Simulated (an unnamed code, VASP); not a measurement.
One calculation of NiH, two programs

Contents of INCAR:

```
  PREC = Accurate
  ENCUT = 520
  EDIFF = 1E-8
  ISMEAR = -1
  SIGMA = 0.05
  LREAL = False
  LASPH = True
  NELM = 100
  ALGO = Normal
  ISIF = 2
  LWAVE = False
  LCHARG = False
  LEFG = True
  NBANDS = 12
```

KPOINTS

```
regular mesh
0
Gamma
  15 15 15
```

Contents of POSCAR:

```
NiH
1.0
    0.0000000000      1.8508482313      1.8508482313
    1.8508482313      0.0000000000      1.8508482313
    1.8508482313      1.8508482313      0.0000000000
Ni H
1 1
Direct
    0.0000000000      0.0000000000      0.0000000000
    0.5000000000      0.5000000000      0.5000000000
```

Input for the unnamed code:

```yaml
crystal:
  lattice:
    - [0.0, 1.8508482313, 1.8508482313]
    - [1.8508482313, 0.0, 1.8508482313]
    - [1.8508482313, 1.8508482313, 0.0]
  atoms:
    - { symbol: Ni, position: [0.0, 0.0, 0.0] }
    - { symbol: H, position: [0.5, 0.5, 0.5] }
kpoints:
  mp_grid: { grid: [15, 15, 15] }
scf:
  occupations: { method: fermi_dirac, width: 0.05 }
hamiltonian:
  xc: lda
  pseudopotentials: { kind: paw }
output:
  forces: true
  stress: true
  eigenvalues: true
  efg: { contact_densities: true }
```

Change from the starting cell: volume scaled by 1.02, PAW files.

Alike in both runs: task electric field gradients; functional LDA; k mesh 15 × 15 × 15; occupations fermi-dirac, width 0.05 eV; no spin polarisation.

```csv
,VASP,unnamed code
version,VASP 6.6.1,unnamed code
potentials or method,"VASP PAW LDA potentials, release 64 (Ni, H)","PAW with the unnamed code's default frozen-core files, scalar-relativistic"
plane-wave cutoff (eV),520,420
valence electrons in the cell,11,19
```

VASP gave:

| Item | Value |
| --- | --- |
| pressure (GPa) | -11.4 |
| Vzz of the field gradient on the site that differs most (V/Å²) | 0.0 |

Question: Estimate the unnamed code's values.

Answer: Pressure (GPa): -11.6; Vzz of the field gradient on the site that differs most (V/Å²): 0.0.

The two sets of potentials don't hold the same shells in valence.

Spin polarisation is off, so any magnetic state and its effect on volume and gap are missing.
